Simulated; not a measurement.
# NMR crystallography of ZrO₂: given against relaxed positions

Start: a refined structure from the COD, taken as it stands.

Space group P2_1/c (No. 14); a = 5.0910, b = 5.2093, c = 5.2320 Å, β = 98.71°.

```
site  Wyckoff  site symmetry       x       y       z
  Zr       4e              1  0.2761  0.0388  0.2080
  O5       4e              1  0.0775  0.3501  0.3278
  O9       4e              1  0.4449  0.7591  0.4870
```

One atom of each set is listed.

The numbers come from a DFT calculation (PBE, plane waves and PAW (field gradients read without the response of the frozen cores, which leaves them typically 4 to 6 % off), scalar-relativistic, 420 eV cutoff, Γ-centred 5×5×5 k-points, Fermi–Dirac smearing 0.02 eV).

The largest force at the start is 0.27 eV/Å. Relaxing the ions at fixed cell moves them by 0.035 Å at most (atom 6, O) and 0.025 Å rms. End positions:

Zr (0.2770, 0.0408, 0.2102)
O5 (0.0804, 0.3554, 0.3249)
O9 (0.4456, 0.7598, 0.4836)

```tsv
site	moved (Å)	first shell before	first shell after	V_zz before (10²¹ V/m²)	η before
Zr	0.016	7 O at 2.03–2.23 Å	7 O at 2.04–2.23 Å	6.35	0.33
O5	0.035	3 Zr at 2.03–2.17 Å	3 Zr at 2.04–2.18 Å	1.34	0.74
O9	0.019	4 Zr at 2.15–2.23 Å	4 Zr at 2.13–2.23 Å	-1.14	0.73
```

Q: How do the gradients change?

A: 

| site | V_zz after | η after | change of V_zz |
| --- | --- | --- | --- |
| Zr | 6.60 | 0.27 | +0.25 |
| O5 | 1.37 | 0.92 | +0.03 |
| O9 | -1.26 | 0.79 | -0.12 |

The largest change of V_zz is on Zr, from 6.35 to 6.60. In per cent, |V_zz| changes by +4 on Zr, +2 to +10 on O (all sites that start above 0.5). Where |V_zz| stays above 0.1, η moves most on O5, from 0.74 to 0.92.

Without spin–orbit coupling (the program notes it for Zr) the gradients can shift by some per cent, and by up to a factor of two, as the program warns.
Before: At this cell the PBE pressure is 9 GPa, so with PBE the cell would grow if it were relaxed.
After: At this cell the PBE pressure is 8 GPa, so with PBE the cell would grow if it were relaxed.

Time and hardware: of two timed runs behind this (inputs of 12 atoms), the shorter took 20 s of wall time and the longer 69 s, on one thread of Intel Xeon Platinum 8259CL (Skylake/Cascade Lake). Launch command: `dft run input.yaml --threads 1 --pin off --max-ram 3072MiB --backend cpu --events-out ev --progress --plain --runs-dir out`. The hosts were shared, and the program was a development build.
